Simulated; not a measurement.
LaGaO3 (Pm-3m) from a database structure, relaxed with r2SCAN, was run in a plane-wave code under altered settings. All numbers are computed, without spin polarisation but where a row says otherwise.

```xyz
5
Lattice="3.8782 0.0000 0.0000 0.0000 3.8782 0.0000 0.0000 0.0000 3.8782" Properties=species:S:1:pos:R:3 pbc="T T T"
La    1.9391    1.9391    1.9391
Ga    0.0000    0.0000    0.0000
O     0.0000    1.9391    0.0000
O     0.0000    0.0000    1.9391
O     1.9391    0.0000    0.0000
```

The base run's other keys:
```yaml
kpoints:
  mp_grid: { grid: [4, 4, 4] }
hamiltonian:
  xc: hse06
scf:
  occupations: { method: fixed }
  n_extra_bands: 5
```

It takes 13 iterations with 1141 plane waves at 420 eV and 10 k points, and leaves a mean stress of -1.09 GPa. The gap over this mesh is 4.728 eV. It ran on 4 threads of Arm Neoverse N1, with other jobs on the host.

Outcomes, with energy and stress as changes against the base:

| setting | outcome | ΔF (meV/atom) | Δ mean stress (GPa) | gap on the mesh (eV) | iterations | wall time |
| --- | --- | --- | --- | --- | --- | --- |
| PBE hybrid, exx coeff 0.1, omega 0.5 1/Å | converged | – | +4.1 | 3.678 | 12 | 24 s |
| basis.xc_grid: 3 | converged | 0.0 | 0.0 | 4.728 | 13 | 25 s |

A dash marks a value that wasn't obtained or can't be compared. Stress is positive in compression. The base took 26 s.

- PBE hybrid, exx coeff 0.1, omega 0.5 1/Å. That is 10 % exact exchange, screened with ω = 0.5 1/Å, against HSE06's 25 % screened at 0.208 1/Å. The mean stress moves by +4.1 GPa and the gap on the mesh by -1.050 eV (to 3.678). Totals of different functionals aren't comparable.

Within 1 meV an atom, 0.1 GPa and 0.005 eV of the base stay: basis.xc_grid: 3.

Spin-orbit coupling is left out.

The program warns that its thresholds are loose for a hybrid's stress.

The meshes of the hybrids are coarse, so their gaps aren't converged to the digits shown.
